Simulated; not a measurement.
A run of the program:

File input.yaml:

```yaml
crystal:
  lattice:
    - [3.20775807, 0.0, 0.0]
    - [0.0, 3.20775807, 0.0]
    - [0.0, 0.0, 3.20775807]
  atoms:
    - { symbol: Au, position: [0.0, 0.0, 0.0] }
    - { symbol: Mn, position: [0.5, 0.5, 0.5], spin: 4.0 }
hamiltonian:
  xc: pbe
  pseudopotentials: { kind: paw, source: jth }
magnetization:
  spin_polarized: true
kpoints:
  mp_grid: { grid: [8, 8, 8] }
  band_path:
    path:
      - [[0.0, 0.0, 0.0], [0.0, 0.5, 0.0], [0.5, 0.5, 0.0], [0.0, 0.0, 0.0], [0.5, 0.5, 0.5], [0.0, 0.5, 0.0]]
      - [[0.5, 0.5, 0.0], [0.5, 0.5, 0.5]]
    npoints: 14
scf:
  occupations: { method: fermi_dirac, width: 0.05 }
  n_extra_bands: 6
output:
  forces: true
  stress: true
  eigenvalues: true
  fatbands: false
```

Potentials or basis: JTH PAW.

Command:

```bash
$ dft run input.yaml --threads 2 --pin off --max-ram 5632MiB --backend cpu --events-out ev --progress --plain --runs-dir out
```

Hardware: 2 threads of Intel(R) Xeon(R) Processor @ 2.70GHz (shared host).

Q: How long does it take, and how much memory?

A: Wall time 12 s on 2 threads of Intel(R) Xeon(R) Processor @ 2.70GHz (shared host), peak memory 0.56 GiB. Counts: scf iterations 10, plane waves 3431, k points 35, bands 19.
